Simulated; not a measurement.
# CuO (P-1): further runs

The runs below take CuO through single point, with PBEsol.

Program: an electronic-structure code. These are calculated values, not measurements. Logs are shortened: lines on timing, memory, paths and dates and some standing lists are left out, and cuts for length are marked.

### 1 The crystal as given

The typed cell holds 4 atoms: a = 2.880 Å, b = 2.880 Å, c = 5.176 Å, α = 89.81°, β = 89.81°, γ = 89.22°.

The cell comes from a database or a generator and needn't be the stable form of this composition.

### 2 Single point, PBEsol, 10.09 Å³/atom (volume scaled by 0.94)

The input, input.yaml:

```yaml
crystal:
  lattice:
    - [2.8207191443, 0.0, 0.0]
    - [0.038275131, 2.8205021813, 0.0]
    - [0.0171382374, 0.0168928653, 5.0706699737]
  atoms:
    - { symbol: Cu, position: [0.0, 0.5, 0.0] }
    - { symbol: Cu, position: [0.5, 0.0, 0.5] }
    - { symbol: O, position: [0.99842397, 0.00167178, 0.7498871] }
    - { symbol: O, position: [0.00157603, 0.99832822, 0.2501129] }
kpoints:
  mp_grid: { grid: [9, 9, 5] }
scf:
  occupations: { method: fermi_dirac, width: 0.05 }
hamiltonian:
  xc: pbesol
  pseudopotentials: { kind: all_electron, lapw: { basis_error: 0.001 } }
output:
  forces: true
  stress: true
  eigenvalues: true
```

Potentials or basis: all-electron LAPW, scalar-relativistic.

The run is started by

```
$ dft run input.yaml --threads 2 --pin off --max-ram 8192MiB --backend cpu --events-out ev --progress --plain --runs-dir out
```

Output:

```text
Warning: RAYON_NUM_THREADS=2 ignored (pool sized by the plan → 2); use --threads N
LAPW: plane waves up to 11.070 Å⁻¹, error target 1.0e-3 eV per atom; small_component_spin mean_spin; O in spheres of 0.849 Å, 8 of its electrons in bands, Dirac shells []; Cu in spheres of 1.047 Å, 19 of its electrons in bands, Dirac shells [] (how accurate: hamiltonian.pseudopotentials.lapw.basis_error, Limitations)
Engine: dft, x86_64-unknown-linux-gnu
Pseudopotentials: kind: all_electron
Pseudopotential: Cu, LAPW, valence charge 19, lapw/all_electron/scalar/gaussian/Cu, Koelling and Harmon's equation, gaussian nucleus
Pseudopotential: O, LAPW, valence charge 8, lapw/all_electron/scalar/gaussian/O, Koelling and Harmon's equation, gaussian nucleus
Functional definition: PBEsol
  exchange = pbesol_x
  correlation = pbesol_c
Crystal: 4 atoms, lattice volume = 40.341 Å³
Basis set: ecut = 466.87398860506926 eV, 893 PW (Γ), exchange–correlation at level 2
Bands: 33, of which v1, the nominal top of the filled ones, is band 27 counted from 1 (26 counted from 0)
Symmetry: 2 space group operations
Space group: P-1 (ITA 2), of the structure as read, at distance tolerance 3.4e-5 Å
k-points: 203 of 405
Non-local potential: Cu, projectors of the file, none
Non-local potential: O, projectors of the file, none
Initial density: superposition of atomic densities (chi_scale 0.1, normalization cell, long waves kept (reshape's long-wave potential 0.00 eV rms))
Initial wavefunctions: plane waves of lowest kinetic energy (no species holds an atomic orbital)
Functional: x = pbesol(κ = 0.804, μ = 0.12345679012345678), c = pbesol(β = 0.046)
iter 1 solved again at ethr=2.15e-2 eV; its pass at ethr=1.00e-1 eV (dr2=1.16e1 eV) is discarded
SCF iter   1: F=—  HF=-94082.797250 eV  |F-HF|=—  |Δ(HF+E_count)|=         —  Δρ=1.66e-1  dr2=1.16e1  ethr=2.15e-2  ⟨swp⟩=2.0  Hψ=43874  notcnv=0
preconditioner: auto → Kerker (q_TF=auto, 2.864 Å⁻¹)  [metal: Δε(μ)=0.010 eV  Ē_g=12.490 eV  σ=0.050 eV  W_gap=0.05  n_scr=16 (ndim 8)  ℏωp=34.1 eV  f_vac=0.002  D(μ)=5.45/eV (n_scr^D=74)]
SCF iter   2: F=—  HF=-94083.448777 eV  |F-HF|=—  |Δ(HF+E_count)|=   6.52e-1  Δρ=8.94e-2  dr2=2.56e0  ethr=2.15e-2  ⟨swp⟩=2.9  Hψ=20819  notcnv=0
SCF iter   3: F=—  HF=-94076.858228 eV  |F-HF|=—  |Δ(HF+E_count)|=    6.59e0  Δρ=3.17e-2  dr2=5.46e-1  ethr=4.75e-3  ⟨swp⟩=3.0  Hψ=22107  notcnv=0
SCF iter   4: F=—  HF=-94076.694016 eV  |F-HF|=—  |Δ(HF+E_count)|=         —  Δρ=1.66e-2  dr2=1.61e-1  ethr=1.01e-3  ⟨swp⟩=2.0  Hψ=20478  notcnv=0
the basis was enlarged: its passes take 621.9 KiB over the memory plan, 2 of 2 planned eigensolver slots
SCF iter   5: F=—  HF=-94076.783861 eV  |F-HF|=—  |Δ(HF+E_count)|=   8.98e-2  Δρ=2.52e-2  dr2=6.03e-1  ethr=2.99e-4  ⟨swp⟩=2.0  Hψ=20500  notcnv=0  recentre
SCF iter   6: F=—  HF=-94076.669086 eV  |F-HF|=—  |Δ(HF+E_count)|=   1.15e-1  Δρ=6.88e-3  dr2=3.44e-2  ethr=2.99e-4  ⟨swp⟩=2.0  Hψ=20063  notcnv=0
iter 7 solved again at ethr=2.82e-6 eV; its pass at ethr=6.37e-5 eV (dr2=1.52e-3 eV) is discarded
SCF iter   7: F=—  HF=-94076.659809 eV  |F-HF|=—  |Δ(HF+E_count)|=   9.28e-3  Δρ=2.41e-3  dr2=1.52e-3  ethr=2.82e-6  ⟨swp⟩=2.0  Hψ=33121  notcnv=0
SCF iter   8: F=—  HF=-94076.659723 eV  |F-HF|=—  |Δ(HF+E_count)|=   8.65e-5  Δρ=1.02e-3  dr2=4.56e-4  ethr=2.81e-6  ⟨swp⟩=2.0  Hψ=19394  notcnv=0
SCF iter   9: F=—  HF=-94076.659747 eV  |F-HF|=—  |Δ(HF+E_count)|=   2.48e-5  Δρ=2.57e-4  dr2=2.81e-5  ethr=8.44e-7  ⟨swp⟩=2.0  Hψ=19398  notcnv=0
SCF iter  10: F=—  HF=-94076.659755 eV  |F-HF|=—  |Δ(HF+E_count)|=   7.75e-6  Δρ=6.62e-5  dr2=2.08e-6  ethr=5.20e-8  ⟨swp⟩=2.0  Hψ=19396  notcnv=0
SCF iter  11: F=—  HF=-94076.659755 eV  |F-HF|=—  |Δ(HF+E_count)|=   2.25e-7  Δρ=2.38e-5  dr2=3.45e-7  ethr=3.86e-9  ⟨swp⟩=2.0  Hψ=19396  notcnv=0
SCF iter  12: F=—  HF=-94076.659755 eV  |F-HF|=—  |Δ(HF+E_count)|=   3.36e-9  Δρ=9.95e-6  dr2=3.59e-8  ethr=6.39e-10  ⟨swp⟩=2.0  Hψ=19396  notcnv=0
SCF iter  13: F=-94076.659755 eV  HF=-94076.659755 eV  |F-HF|=2.32e-8  |Δ(HF+E_count)|=   1.09e-8  Δρ=4.95e-6  dr2=1.23e-8  ethr=6.65e-11  ⟨swp⟩=2.0  Hψ=19404  notcnv=0
SCF 1 converged in 13 iterations: F = -94076.659755 eV  dr2 = 1.23e-8
SCF converged after 13 iterations
Free energy (F): -94076.659755 eV
Harris-Foulkes:  -94076.659755 eV  (|F-HF|=2.32e-8)
Internal energy: -94076.640997 eV  (E = F + TS)
E sigma→0 (E₀):  -94076.650376 eV
Entropy (-TS):   -0.018757 eV (-4.689 meV/atom)
Fermi energy:    12.447485 eV
--- Per-component energies (eV) ---
  E_band       = -2836.359196
  E_kinetic    = 95612.417202
  E_xc         = -4056.820840
  E_electrostatic = -185632.237359  (all electrons and nuclei)
  E_smearing   = -0.018757  (= −TS)
  E_closure    = 0.000000  (closes the sum)
  E_atoms      = -94055.158867  (free atoms, spherical and without spin; not in F)
  Σ components = -94076.659755   (vs F -94076.659755, Δ=0.00e0)
  Basis errors (estimates in eV, not in F): energy 4.4e-4 per atom: plane waves 3.9e-4 (2.4e-4 summed), levels above the bands 7.2e-102, relativity 5.2e-8, radial functions 4.5e-5, core shells 1.5e-8; eigenvalues (radial functions only) 6.3e-6; not estimated: angular momenta, meshes, grids; target (lapw.basis_error) 1.0e-3; muffin-tin radii O 0.849 Å, Cu 1.047 Å
--- Forces (eV/Å), atoms counted from 1 ---
  atom   1  Cu     0.00000000     0.00000000     0.00000000
  atom   2  Cu     0.00000000     0.00000000     0.00000000
  atom   3  O      0.00106077    -0.00280869     0.01152732
  atom   4  O     -0.00106077     0.00280869    -0.01152732
  max |Σ_I F_I| component: 0.00e0 eV/Å
--- Stress (GPa, compression-positive) ---
        9.628714      -0.002771       0.025687
       -0.002771       9.558805       0.044061
        0.025687       0.044061      10.330071
  P = ⅓ Tr σ = 9.8392 GPa (98.392 kbar)
--- Band table (eV; the first three rows and the last of 203) ---
  k-point 0: bands = ["-492.7495", "-492.7495", "-100.2718", "-100.2675", "-57.9119", "-57.9071", "-57.8742", "-57.8643", "-57.6086", "-57.6056", "-8.1590", "-6.6407", "3.2925", "6.3562", "6.3864", "8.1430", "8.6062", "8.6118", "8.6307", "9.0045", "9.3730", "9.7562", "9.7681", "9.8102", "9.9066", "10.2497", "13.1537", "13.1901", "14.0402", "18.5230", "20.0168", "26.1715", "27.4659"]
  k-point 1: bands = ["-492.7495", "-492.7495", "-100.2718", "-100.2675", "-57.9119", "-57.9071", "-57.8734", "-57.8650", "-57.6086", "-57.6056", "-8.0397", "-6.8208", "3.7193", "6.3786", "6.4041", "7.9037", "8.3465", "8.3860", "8.3902", "8.6270", "9.6547", "9.8194", "9.8972", "10.1043", "10.1206", "10.1518", "12.9650", "12.9981", "14.5489", "17.7240", "21.1617", "26.2730", "26.9715"]
  k-point 2: bands = ["-492.7495", "-492.7495", "-100.2718", "-100.2676", "-57.9119", "-57.9071", "-57.8719", "-57.8666", "-57.6086", "-57.6056", "-7.7076", "-7.2475", "4.8591", "6.4008", "6.4206", "6.4332", "8.1338", "8.1345", "8.4440", "8.5793", "9.7904", "9.8434", "9.8728", "9.9458", "10.6419", "10.6523", "12.5914", "12.6088", "15.5755", "16.6496", "23.1304", "25.2638", "26.5954"]
  k-point 202: bands = ["-492.7495", "-492.7495", "-100.2705", "-100.2664", "-57.9316", "-57.9083", "-57.8691", "-57.8653", "-57.6215", "-57.6092", "-7.2695", "-6.4957", "4.6544", "4.8110", "6.0056", "6.3833", "7.5864", "7.8583", "8.9489", "9.4636", "9.5340", "9.7390", "9.9538", "10.1905", "10.4046", "10.7272", "12.3496", "12.9398", "16.2001", "18.1535", "20.4158", "23.3025", "24.2649"]
```

Run time: 67 s. Hardware: 2 threads of Intel Xeon Platinum 8375C at 2.90GHz (Ice Lake), shared host; peak memory 1.3 GiB.

Results:

```yaml
Free_energy: -94076.6598 eV
Pressure: 9.8 GPa
Largest_force: 0.012 eV/Å
Band_gap_on_the_k_mesh: none (metal or under the smearing width)
```

Caveat: the run has no spin polarisation; semilocal functionals often make such compounds metallic where correlation or magnetic order opens a gap, which also shifts bond lengths.

### 3 Single point, PBEsol, 10.30 Å³/atom (volume scaled by 0.96)

Edit input.yaml of step 2 so:

```diff
@@ -2,5 +2,5 @@
   lattice:
-    - [2.8207191443, 0.0, 0.0]
-    - [0.038275131, 2.8205021813, 0.0]
-    - [0.0171382374, 0.0168928653, 5.0706699737]
+    - [2.8405840181, 0.0, 0.0]
+    - [0.038544683, 2.8403655272, 0.0]
+    - [0.0172589332, 0.017011833, 5.1063800938]
   atoms:
```

Potentials or basis: all-electron LAPW, scalar-relativistic.

The run is started by

```
$ dft run input.yaml --threads 2 --pin off --max-ram 8192MiB --backend cpu --events-out ev --progress --plain --runs-dir out
```

Wall time 69 s (2 threads of Intel Xeon Platinum 8375C at 2.90GHz (Ice Lake), shared host); peak memory 1.3 GiB.

The run converged. Its results:

```yaml
Free_energy: -94076.7004 eV
Pressure: 5.4 GPa
Largest_force: 0.012 eV/Å
Band_gap_on_the_k_mesh: none (metal or under the smearing width)
```

Caveat: the run has no spin polarisation; semilocal functionals often make such compounds metallic where correlation or magnetic order opens a gap, which also shifts bond lengths.

### 4 Single point, PBEsol, 10.51 Å³/atom (volume scaled by 0.98)

Edit input.yaml of step 3 so:

```diff
@@ -2,5 +2,5 @@
   lattice:
-    - [2.8405840181, 0.0, 0.0]
-    - [0.038544683, 2.8403655272, 0.0]
-    - [0.0172589332, 0.017011833, 5.1063800938]
+    - [2.8601748718, 0.0, 0.0]
+    - [0.0388105168, 2.859954874, 0.0]
+    - [0.0173779641, 0.0171291597, 5.1415976211]
   atoms:
```

The run is started by

```
$ dft run input.yaml --threads 2 --pin off --max-ram 8192MiB --backend cpu --events-out ev --progress --plain --runs-dir out
```

Wall time 67 s (2 threads of Intel Xeon Platinum 8375C at 2.90GHz (Ice Lake), shared host); peak memory 1.3 GiB.

It converged, with:

| Quantity | Value |
| --- | --- |
| Free energy | -94076.7187 eV |
| Pressure | 1.5 GPa |
| Largest force | 0.012 eV/Å |
| Band gap on the k mesh | none (metal or under the smearing width) |

Caveat: the run has no spin polarisation; semilocal functionals often make such compounds metallic where correlation or magnetic order opens a gap, which also shifts bond lengths.

### 5 Single point, PBEsol, 10.73 Å³/atom

Edit input.yaml of step 4 so:

```diff
@@ -2,5 +2,5 @@
   lattice:
-    - [2.8601748718, 0.0, 0.0]
-    - [0.0388105168, 2.859954874, 0.0]
-    - [0.0173779641, 0.0171291597, 5.1415976211]
+    - [2.8795009639, 0.0, 0.0]
+    - [0.039072758, 2.8792794796, 0.0]
+    - [0.0174953863, 0.0172449008, 5.1763391994]
   atoms:
```

The run is started by

```
$ dft run input.yaml --threads 2 --pin off --max-ram 8192MiB --backend cpu --events-out ev --progress --plain --runs-dir out
```

It took 65 s on 2 threads of Intel Xeon Platinum 8375C at 2.90GHz (Ice Lake), shared host; peak memory 1.3 GiB.

The run converged. Its results:

```yaml
Free_energy: -94076.7170 eV
Pressure: -2.0 GPa
Largest_force: 0.013 eV/Å
Band_gap_on_the_k_mesh: none (metal or under the smearing width)
```

Caveat: the run has no spin polarisation; semilocal functionals often make such compounds metallic where correlation or magnetic order opens a gap, which also shifts bond lengths.

### 6 Single point, PBEsol, 10.94 Å³/atom (volume scaled by 1.02)

Edit input.yaml of step 5 so:

```diff
@@ -2,5 +2,5 @@
   lattice:
-    - [2.8795009639, 0.0, 0.0]
-    - [0.039072758, 2.8792794796, 0.0]
-    - [0.0174953863, 0.0172449008, 5.1763391994]
+    - [2.8985710625, 0.0, 0.0]
+    - [0.0393315255, 2.8983481113, 0.0]
+    - [0.0176112532, 0.0173591088, 5.2106205905]
   atoms:
```

Potentials or basis: all-electron LAPW, scalar-relativistic.

The run is started by

```
$ dft run input.yaml --threads 2 --pin off --max-ram 8192MiB --backend cpu --events-out ev --progress --plain --runs-dir out
```

Wall time 57 s (2 threads of Intel Xeon Platinum 8375C at 2.90GHz (Ice Lake), shared host); peak memory 1.3 GiB.

The run converged. Its results:

```
Free energy            : -94076.6977 eV
Pressure               : -5.2 GPa
Largest force          : 0.013 eV/Å
Band gap on the k mesh : none (metal or under the smearing width)
```

Caveat: the run has no spin polarisation; semilocal functionals often make such compounds metallic where correlation or magnetic order opens a gap, which also shifts bond lengths.

### 7 Single point, PBEsol, 11.16 Å³/atom (volume scaled by 1.04)

Edit input.yaml of step 6 so:

```diff
@@ -2,5 +2,5 @@
   lattice:
-    - [2.8985710625, 0.0, 0.0]
-    - [0.0393315255, 2.8983481113, 0.0]
-    - [0.0176112532, 0.0173591088, 5.2106205905]
+    - [2.9173934799, 0.0, 0.0]
+    - [0.0395869322, 2.917169081, 0.0]
+    - [0.0177256152, 0.0174718334, 5.2444567372]
   atoms:
```

The run is started by

```
$ dft run input.yaml --threads 2 --pin off --max-ram 8192MiB --backend cpu --events-out ev --progress --plain --runs-dir out
```

Run time: 57 s. Hardware: 2 threads of Intel Xeon Platinum 8375C at 2.90GHz (Ice Lake), shared host; peak memory 1.3 GiB.

The run converged. Its results:

```yaml
Free_energy: -94076.6624 eV
Pressure: -7.9 GPa
Largest_force: 0.014 eV/Å
Band_gap_on_the_k_mesh: none (metal or under the smearing width)
```

Caveat: the run has no spin polarisation; semilocal functionals often make such compounds metallic where correlation or magnetic order opens a gap, which also shifts bond lengths.

### 8 Single point, PBEsol, 11.37 Å³/atom (volume scaled by 1.06)

Edit input.yaml of step 7 so:

```diff
@@ -2,5 +2,5 @@
   lattice:
-    - [2.9173934799, 0.0, 0.0]
-    - [0.0395869322, 2.917169081, 0.0]
-    - [0.0177256152, 0.0174718334, 5.2444567372]
+    - [2.935976105, 0.0, 0.0]
+    - [0.0398390851, 2.9357502767, 0.0]
+    - [0.0178385202, 0.017583122, 5.2778618209]
   atoms:
```

The run is started by

```
$ dft run input.yaml --threads 2 --pin off --max-ram 8192MiB --backend cpu --events-out ev --progress --plain --runs-dir out
```

Wall time 57 s (2 threads of Intel Xeon Platinum 8375C at 2.90GHz (Ice Lake), shared host); peak memory 1.3 GiB.

It converged, with:

- Free energy: -94076.6131 eV
- Pressure: -10.4 GPa
- Largest force: 0.015 eV/Å
- Band gap on the k mesh: none (metal or under the smearing width)

Caveat: the run has no spin polarisation; semilocal functionals often make such compounds metallic where correlation or magnetic order opens a gap, which also shifts bond lengths.

### 9 The reference run

An earlier run on the cell as given: functional PBEsol; potentials or basis all-electron LAPW, scalar-relativistic; cutoff 447 eV (chosen from the basis error); basis error allowed 0.001 eV/atom; k mesh 9 × 9 × 5; occupations fermi-dirac, width 0.05 eV; no spin polarisation.

- Pressure: -2.0 GPa
- Largest force: 0.013 eV/Å
- Band gap on the k mesh: none (metal or under the smearing width)
- Loewdin charges: Cu +1.00; O -0.88 e
